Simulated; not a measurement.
# GePt: field gradients at two levels of theory

Cell: a structure deposited in the COD, its atoms then relaxed with PBE in this cell.

Space group Pnma (No. 62); a = 5.7320, b = 3.7010, c = 6.0880 Å.

| site | Wyckoff | site symmetry | x | y | z |
| --- | --- | --- | --- | --- | --- |
| Ge | 4c | .m. | 0.8168 | 0.7500 | 0.5879 |
| Pt | 4c | .m. | 0.9981 | 0.7500 | 0.1902 |

One atom of each set is listed.

First run. Computed with an electronic-structure code: DFT, PBE, plane waves and PAW, scalar-relativistic, 420 eV cutoff, Γ-centred 8×13×8 k-points, Fermi–Dirac smearing 0.05 eV.

```
site  V_zz (10²¹ V/m²)     η
  Ge             -6.65  1.00
  Pt              4.45  0.28
```

Second run. The same atoms and settings, except that spin–orbit coupling is included (fully relativistic PAW files).

Q: Given the first result, estimate the second.

A: 

```csv
site,V_zz,η,change of V_zz
Ge,6.71,0.98,–
Pt,3.85,0.41,-0.60
```

The largest change of V_zz along a kept axis is on Pt, from 4.45 to 3.85. In per cent, |V_zz| changes by -13 on Pt (all sites that start above 2, bar those whose gradient vanishes or changes sign or whose main axis turns by over 40°). On Ge the largest principal value lies along another axis in the second run, so the two V_zz can't be compared directly.

At this cell the PBE pressure is 7 GPa, so with PBE the cell would grow if it were relaxed. With no gap above 0.1 eV, as in a metal, the gradients can converge slowly in k.

Timing: of two timed runs behind this (inputs of 8 atoms), the shorter needed 2.9 min of wall time and the longer 20 min, on one thread of Intel Xeon 6975P-C (Granite Rapids). Launch command: `dft run input.yaml --threads 1 --pin off --max-ram 3072MiB --backend cpu --events-out ev --progress --plain --runs-dir out`. The hosts were shared, and the program was a development build.
